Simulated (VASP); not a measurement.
Runs of VASP 6.6.1 on InP. The structure is hexagonal, space group P6_3mc (No. 186). The conventional cell has a = 4.168 Å, b = 4.168 Å, c = 6.840 Å, α = 90.00°, β = 90.00°, γ = 120.00°. In (site symmetry 3m) is surrounded by 4 P at 2.55 to 2.56 Å. P (site symmetry 3m) has 4 In at 2.55 to 2.56 Å as nearest neighbours. Measurements of this composition are mostly on another form, of space group No. 216.

```csv
level,potentials or basis,further INCAR settings,gap on the mesh (eV),pressure (GPa)
r2SCAN,"VASP PAW PBE potentials, release 64 (In_d, P)",ALGO = Normal; EDIFF = 1e-07,(a),0.0
PBEsol,"VASP PAW PBE potentials, release 64 (In_d, P)",ALGO = Fast; EDIFF = 1e-07,0.56,-0.9
LDA,"VASP PAW LDA potentials, release 64 (In_d, P)",ALGO = Fast; EDIFF = 1e-07,0.45,(b)
TB-mBJ,"VASP PAW PBE potentials, release 64 (In_d, P)",ALGO = Normal; EDIFF = 1e-07,1.61,-
```

Alike in all rows: task band structure; no spin polarisation; cell as given; k mesh 8 × 8 × 4; cutoff (eV) 520; smearing gaussian 0.02 eV.

**Question.** Fill in the values left out.

**Answer.** (a) 1.11; (b) -2.6.

Caveats: spin-orbit coupling is left out, which moves the levels of the heavy elements; the PAW data sets were made with another functional, which shifts forces and pressure a little (some runs).

A k mesh can miss the band edges, and the runs leave out spin-orbit coupling on In.

Wall-clock times with 4 atoms in the input: LDA band structure, 96 s; PBEsol band structure, 1.7 min; TB-mBJ band structure, 3.1 min; r2SCAN band structure, 6.4 min. They ran on one MPI rank of Intel Xeon 6975P-C (Granite Rapids). Launch command: `mpirun -np 1 vasp_std > vasp.out`. This isn't a like-for-like benchmark. The hosts were shared with other jobs.
